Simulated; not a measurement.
**CaF2 (Fluorite): the effect of functional**

The system is CaF2 (Fluorite).

```xyz
3
Lattice="0.0000 2.7669 2.7669 2.7669 0.0000 2.7669 2.7669 2.7669 0.0000" Properties=species:S:1:pos:R:3 pbc="T T T"
Ca    0.0000    0.0000    0.0000
F     4.1504    4.1504    4.1504
F     1.3835    1.3835    1.3835
```

The cell isn't the ideal one: volume scaled by 1.04.

Alike in all runs:

| Item | Value |
| --- | --- |
| Program | unnamed code |
| Task | single point |
| Potentials or basis | all-electron LAPW, scalar-relativistic |
| Basis error allowed | 0.002 eV/atom |
| k mesh | 8 × 8 × 8 |
| Occupations | fermi-dirac, width 0.05 eV |
| Spin | no spin polarisation |

| functional | cutoff | gap on the mesh (eV) | pressure (GPa) |
| --- | --- | --- | --- |
| LDA | 233 eV (chosen from the basis error) | 6.69 | -9.0 |
| PBEsol | 234 eV (chosen from the basis error) | 6.88 | -4.7 |
| r2SCAN | 234 eV (chosen from the basis error) | ? | ? |

**Question.** What does the run with functional r2SCAN give?

**Answer.** gap on the mesh 7.72 eV; pressure -4.1 GPa.

A k mesh can miss the band edges.

Runs at the PBE level aren't shown here.

Wall times with 3 atoms in the input: LDA single point, 2.8 s; PBEsol single point, 2.9 s; r2SCAN single point, 3.7 s. They ran on 2 threads of Arm Neoverse V2. This isn't a like-for-like benchmark. The hosts were shared, so the times are rough. The program was a development build.
